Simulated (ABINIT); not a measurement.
Si, 4 atoms in the cell. It takes space group P6_3/mmc (No. 194, hexagonal). Conventional cell: a = 3.831 Å, b = 3.831 Å, c = 6.333 Å, α = 90.00°, β = 90.00°, γ = 120.00°. Around Si (site symmetry 3m) lie 4 Si at 2.35 to 2.37 Å. This isn't the form of Si at room conditions, which is diamond.

| Quantity | Value |
| --- | --- |
| Program | ABINIT 10.8.3 (patched build) |
| Task | single point |
| Functional | LDA |
| Potentials or basis | PseudoDojo NC SR LDA v0.4.1 standard |
| Cutoff | 381 eV |
| k mesh | 6 × 6 × 3 |
| Occupations | fermi-dirac, width 0.05 eV |
| Spin | no spin polarisation |

Potentials or basis: PseudoDojo NC SR LDA v0.4.1 standard.

Run with:

```console
$ mpirun --bind-to none -np 4 abinit run.abi > log 2>&1
```

Hardware: 4 MPI ranks on Arm Neoverse V1, on a shared host.

How long does it take, and how much memory?

It took 3 s on 4 MPI ranks on Arm Neoverse V1 (shared host), peak memory 0.24 GiB a rank. Counts: scf iterations 8, mpi ranks 4, k points 14, bands 12, plane waves 1386.
